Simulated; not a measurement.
## GaAs: the effect of functional

The system is GaAs.

```
CELL_PARAMETERS angstrom
-2.49446 2.64913 1.49467
2.49446 -2.64913 1.49467
2.49446 2.64913 -1.49467
ATOMIC_POSITIONS crystal
As 0.95242 0.95242 0.00000
Ga 0.60206 0.10206 0.50000
```

Measurements of this composition are mostly on another form, of space group No. 216.

The cell isn't the ideal one: volume scaled by 1.02.

Alike in all runs:

| Item | Value |
| --- | --- |
| Program | unnamed code |
| Task | single point |
| Potentials or basis | all-electron LAPW, scalar-relativistic |
| Cutoff | 249 eV (chosen from the basis error) |
| Basis error allowed | 0.001 eV/atom |
| k mesh | 10 × 10 × 10 |
| Occupations | fermi-dirac, width 0.05 eV |
| Spin | no spin polarisation |

| functional | pressure (GPa) | largest force (eV/Å) |
| --- | --- | --- |
| LDA | ? | ? |
| PBEsol | -4.9 | 0.02 |
| r2SCAN | -3.8 | 0.06 |

What does the run with functional LDA give?

Pressure -6.6 GPa; largest force 0.03 eV/Å.

Wall times with 2 atoms in the input: PBEsol single point, 1.9 min; LDA single point, 1.9 min; r2SCAN single point, 2.1 min. They ran on one thread of Arm Neoverse N1. Each time covers all that its run computed. The hosts were shared with other jobs. The program was a development build.
